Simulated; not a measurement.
Si: the effect of functional

The system is Si.

```
CELL_PARAMETERS angstrom
-1.60493 1.60493 1.30249
1.60493 -1.60493 1.30249
1.60493 1.60493 -1.30249
ATOMIC_POSITIONS crystal
Si 0.00000 0.00000 0.00000
```

This isn't the form of Si at room conditions, which is diamond.

The cell isn't the ideal one: volume scaled by 0.96.

Alike in all runs:

```yaml
Program: an electronic-structure code
Task: single point
Potentials_or_basis: built-in PAW
k_mesh: 13 × 13 × 13
Occupations: fermi-dirac, width 0.05 eV
Spin: no spin polarisation
```

One run gave: pressure 5.5 GPa. Which functional did it use?
A. PBEsol
B. LDA
C. r2SCAN

A.

```csv
functional,cutoff,pressure (GPa)
LDA,420 eV (not typed: the program's choice for these potentials),4.1
PBEsol,420 eV (not typed: the program's choice for these potentials),5.5
r2SCAN,500 eV (not typed: the program's choice for these potentials),4.1
```

Caveats: the PAW data sets come from PBE, with cores solved anew for the run's functional, which leaves a small shift of forces and pressure.

Wall-clock times: LDA single point, 4.8 s; PBEsol single point, 5.4 s; r2SCAN single point, 8.3 s. They ran on 2 threads of Intel Xeon at 2.5 GHz (Skylake/Cascade Lake). This isn't a like-for-like benchmark. The hosts were shared, so the times are rough. The program was a development build.
